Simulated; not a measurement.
**Does relaxation matter for the field gradients of K2CaC2O6?**

Start: an entry of the Crystallography Open Database (COD), atoms as given.

Space group R-3m:H (No. 166); a = 5.3822, c = 18.1560 Å, γ = 120.00°.

```csv
site,Wyckoff,site symmetry,x,y,z
K,6c,3m,0.0000,0.0000,0.2093
Ca,3a,-3m,0.0000,0.0000,0.0000
C,6c,3m,0.0000,0.0000,0.5883
O,18h,.m,0.1378,0.8622,0.5875
```

One atom of each set is listed; the run and its k-mesh use a cell of 11 atoms with edges of 6.80, 6.80, 6.80 Å.

Method: Kohn–Sham DFT, PBE, plane waves and PAW (field gradients read without the response of the frozen cores, which leaves them typically 4 to 6 % off), scalar-relativistic, 420 eV cutoff, Γ-centred 5×5×5 k-points, Fermi–Dirac smearing 0.02 eV.

The largest force at the start is 0.78 eV/Å. Relaxing the ions at fixed cell moves them by 0.012 Å at most (atom 6, O) and 0.009 Å rms.

```json
{"site": "K", "moved (Å)": "0.002", "first shell before": "9 O at 2.82–2.98 Å", "first shell after": "9 O at 2.82–2.98 Å", "V_zz before (10²¹ V/m²)": "2.15", "η before": "0.00"}
{"site": "Ca", "moved (Å)": "0.000", "first shell before": "6 O at 2.32 Å", "first shell after": "6 O at 2.32 Å", "V_zz before (10²¹ V/m²)": "-0.052", "η before": "0.00"}
{"site": "C", "moved (Å)": "0.008", "first shell before": "3 O at 1.28 Å", "first shell after": "3 O at 1.30 Å", "V_zz before (10²¹ V/m²)": "2.65", "η before": "0.00"}
{"site": "O", "moved (Å)": "0.012", "first shell before": "1 C at 1.28 Å", "first shell after": "1 C at 1.30 Å", "V_zz before (10²¹ V/m²)": "-12.11", "η before": "1.00"}
```

Question: How do the gradients change?

Answer: 

| site | V_zz after | η after | change of V_zz |
| --- | --- | --- | --- |
| K | 2.15 | 0.00 | 0.00 |
| Ca | -0.17 | 0.00 | -0.12 |
| C | 2.62 | 0.00 | -0.03 |
| O | 12.39 | 0.98 | – |

The largest change of V_zz along a kept axis is on Ca, from -0.052 to -0.17. The whole tensor moves most on O, by 0.33 along its most changed direction. In per cent, |V_zz| changes by 0 on K, -1 on C (all sites that start above 0.5, bar those whose gradient vanishes or changes sign or whose main axis turns by over 40°). On O the largest principal value lies along another axis in the second run, so the two V_zz can't be compared directly.

Before: At this cell the principal stresses reach 5 GPa in size with PBE, which can matter for small gradients.

Of two timed runs behind this (inputs of 11 atoms), the shorter took 6 s of wall time and the longer 17 s, on one thread of Intel Xeon 6975P-C (Granite Rapids). Launch command: `dft run input.yaml --threads 1 --pin off --max-ram 3072MiB --backend cpu --events-out ev --progress --plain --runs-dir out`. The hosts were shared, so the times are rough. The program was a development build.
